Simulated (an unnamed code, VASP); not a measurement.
## One calculation of Se, two programs

```
CELL_PARAMETERS angstrom
1.92500 1.11140 0.88167
-1.92500 1.11140 0.88167
0.00000 -2.22280 0.88167
ATOMIC_POSITIONS crystal
Se 0.00000 0.00000 0.00000
```

This isn't the form of Se at room conditions, which is trigonal, of chains.

Alike in both runs: task relaxation of cell and atoms; functional PBE; k mesh 22 × 22 × 22; occupations gaussian, width 0.05 eV; no spin polarisation.

|  | VASP | unnamed code |
| --- | --- | --- |
| version | VASP 6.6.1 | unnamed code |
| potentials or method | VASP PAW PBE potentials, release 64 (Se) | scalar-relativistic, plane waves, PAW |
| plane-wave cutoff (eV) | 600 | 420 |
| valence electrons in the cell | 6 | 16 |

The unnamed code gave:

| Quantity | Value |
| --- | --- |
| gap on the k mesh at the Fermi level, each at its own relaxed structure (eV) | none |
| relaxed volume (Å³/atom) | 22.67 |
| relaxed cell length with the largest relative difference (Å) | 2.830 |
| energy change over the relaxation (meV/atom) | -3030 |

What did VASP give for the same quantities?

gap on the k mesh at the Fermi level, each at its own relaxed structure (eV): none; relaxed volume (Å³/atom): 22.59; relaxed cell length with the largest relative difference (Å): 2.828; energy change over the relaxation (meV/atom): -3047.

A gap of «none» marks a metal or a gap that the smearing closes. The two sets of potentials don't hold the same shells in valence.

Caveats: the volume moved by over 15 % (VASP); the volume moved by +100 % from the deposited cell, more than functionals usually miss. PBE usually gives volumes a little too large and moduli too small. Zero-point motion and thermal expansion aren't in these numbers.

Run times:

|  | VASP | unnamed code |
| --- | --- | --- |
| wall time | not given | 7.2 min |
| run on | 1 core | 1 thread |
| processor | AMD EPYC 7R13 (Zen 3) | Arm Neoverse V1 |
| launch command | `mpirun -np 1 vasp_std > vasp.out` | `dft run input.yaml --threads 1 --pin off --max-ram 2560MiB --backend cpu --events-out ev --progress --plain --runs-dir out` |

Each time is that of a single run on a host shared with other jobs, which can slow it. The unnamed code's time covers its whole relaxation, of 29 steps. The unnamed code was a development build. These times show the scale of the cost.
